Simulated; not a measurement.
## LDA, PBE, PBEsol and r²SCAN on YAu

```
Y Au
1.0
     3.58665    0.00000    0.00000
     0.00000    3.58665    0.00000
     0.00000    0.00000    3.58665
Y Au
1 1
Cartesian
  1.7933 1.7933 1.7933
  0.0000 0.0000 0.0000
```

Atoms are numbered in the order listed.

Structure from Materials Project entry mp-11261 (possibly hypothetical), not relaxed further.

No spin–orbit coupling, which matters for the heavy atoms here.

One fixed cell is solved with several functionals by LAPW (all electrons), scalar-relativistically. A positive pressure means that the functional wants a larger cell.

Sampling and basis: a Γ-centred 10×10×10 k mesh, Fermi–Dirac smearing of 0.03 eV, basis error target 0.25 meV/atom, no spin polarisation.

| setting | P (GPa) | lowest level at Γ above −25 eV, from the valence-band top or, without a gap, the Fermi level (eV) |
| --- | --- | --- |
| PBE | 1.55 | -22.95 |
| LDA | -5.40 | -22.83 |
| PBEsol | -2.61 | -22.83 |
| r²SCAN | 0.07 | -23.92 |

Run times: 4 timed runs behind this (inputs of 2 atoms) needed 16 to 36 s of wall time each, on one thread (processor not recorded). The program was a development build.
